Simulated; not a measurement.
## Two inputs for Na2S with Pb replacing Na

Cell: a supercell of Na2S (antifluorite type, Fm-3m) built from an entry of the Crystallography Open Database (COD), with all atoms left at the host's positions.

Space group F-43m (No. 216); a = 13.0940 Å.

```
site  Wyckoff  site symmetry       x       y       z
  Pb       4a           -43m  0.5000  0.0000  0.5000
 Na2      24g           2.mm  0.7500  0.0000  0.7500
 Na8       4b           -43m  0.0000  0.5000  0.0000
 Na9       4d           -43m  0.7500  0.7500  0.7500
Na10      24f           2.mm  0.0000  0.7500  0.0000
Na16       4c           -43m  0.2500  0.2500  0.2500
 S17      16e            .3m  0.3750  0.1250  0.3750
 S20      16e            .3m  0.8750  0.8750  0.6250
```

One atom of each set is listed; the run and its k-mesh use a cell of 24 atoms with edges of 9.26, 9.26, 9.26 Å.

Reference run. Level of theory: DFT, PBE, plane waves and PAW, scalar-relativistic, 420 eV cutoff, Γ-centred 3×3×3 k-points, Fermi–Dirac smearing 0.01 eV, cell charge +1.

Question: The input is changed as follows: `total_charge`: 1 → 0; `basis.ecutwfc`: not typed → 36.7 Ry; `crystal.symmetry`: not typed → {detect: false}. What happens to V_zz (10²¹ V/m²) and η?

Answer: 

```json
{"site": "Pb", "V_zz reference": "0.00", "η reference": "–", "V_zz changed": "<0.005", "η changed": "–"}
{"site": "Na2", "V_zz reference": "-0.20", "η reference": "0.62", "V_zz changed": "0.14", "η changed": "0.04"}
{"site": "Na10", "V_zz reference": "-0.18", "η reference": "0.42", "V_zz changed": "-0.096", "η changed": "0.94"}
{"site": "S17", "V_zz reference": "4.53", "η reference": "0.00", "V_zz changed": "3.33", "η changed": "0.00"}
{"site": "S20", "V_zz reference": "-0.83", "η reference": "0.00", "V_zz changed": "-0.35", "η changed": "0.00"}
```

The largest change of V_zz along a kept axis is on S17, from 4.53 to 3.33. In per cent, |V_zz| changes by -27 on S (all sites that start above 2). On Na2 the largest principal value lies along another axis in the second run, so the two V_zz can't be compared directly. Other sites with |V_zz| of 0.02 or less aren't listed. The changed cell is neutral, so it isn't the same charge state. It has an odd number of electrons and no spin polarisation, so the extra carrier is shared by both spins and spread out, where a real one carries spin and can localise. At these positions the changed run has forces up to 0.6 eV/Å, so its atoms aren't at their own equilibrium. The gap no longer holds the Fermi energy in the changed run, so its gradients also hang on the k-mesh and the smearing. SCF iterations: 8 and 14.

On the reference run: The defect repeats with the cell of 24 atoms, so it feels its images: sites between two images don't show the values beside a lone defect, and zeros or small values of η there can come from the images' arrangement. A uniform background compensates the cell's charge. Without spin–orbit coupling the gradients at and beside Pb can be off by some per cent, at some sites by more. The neighbours have not yet relaxed around the defect (largest force 0.36 eV/Å), so a real crystal will differ.

Run times: of two timed runs behind this (inputs of 24 atoms), the shorter took 39 s of wall time and the longer 3.3 min, on one thread of Arm Neoverse V2. Launch command: `dft run input.yaml --threads 1 --pin off --max-ram 3072MiB --backend cpu --events-out ev --progress --plain --runs-dir out`. The machines were shared, and the program was a development build.
